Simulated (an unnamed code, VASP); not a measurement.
## NaHF2 in VASP and in the unnamed code

```
Na F H
1.0
     1.73700    1.00286    4.58333
    -1.73700    1.00286    4.58333
     0.00000   -2.00571    4.58333
Na F H
1 2 1
Direct
  0.97906 0.01866 0.00294
  0.58647 0.57327 0.58825
  0.40795 0.42649 0.42281
  0.49845 0.50004 0.50565
```

Change from the starting cell: atoms moved at random, drawn with an rms of 0.05 Å.

Alike in both runs: task single point; functional PBE; k mesh 9 × 9 × 9; occupations fermi-dirac, width 0.05 eV; no spin polarisation.

|  | VASP | unnamed code |
| --- | --- | --- |
| version | VASP 6.6.1 | unnamed code |
| potentials or method | VASP PAW PBE potentials, release 64 (Na_pv, F, H) | unnamed-code PAW |
| plane-wave cutoff (eV) | 520 | 420 |
| valence electrons in the cell | 22 | 24 |

VASP gave:

```
gap on the k mesh at the Fermi level (eV)       : 6.94
least direct gap on the mesh (eV)               : 7.09
pressure (GPa)                                  : 2.5
largest component of the traceless stress (GPa) : 3.19
rms of the force components (eV/Å)              : 0.263
```

Task: Estimate the unnamed code's values.

Result: gap on the k mesh at the Fermi level (eV): 6.96; least direct gap on the mesh (eV): 7.10; pressure (GPa): 2.6; largest component of the traceless stress (GPa): 2.77; rms of the force components (eV/Å): 0.236.

Atom by atom the forces differ by 0.027 eV/Å (rms over components). With one functional, cell and mesh, what is left measures potentials, basis and numerics. The two sets of potentials don't hold the same shells in valence.

Caveats: an odd mesh through Γ misses points on the zone boundary, where band edges often lie (VASP); odd divisions of the mesh miss points on the zone boundary, where band edges often lie, so the gap on the mesh can be too wide (unnamed code); the pressure holds a Pulay correction of +0.5 GPa for the finite cutoff (unnamed code).

Time and hardware:

- unnamed code: 13 s of wall time on 2 threads of an Intel Xeon at 2.7 GHz, started by `dft run input.yaml --threads 2 --pin off --max-ram 5120MiB --backend cpu --events-out ev --progress --plain --runs-dir out`.

Each time is that of a single run on a host shared with other jobs, which can slow it. A time includes anything else that the run computed. The unnamed code was a development build.
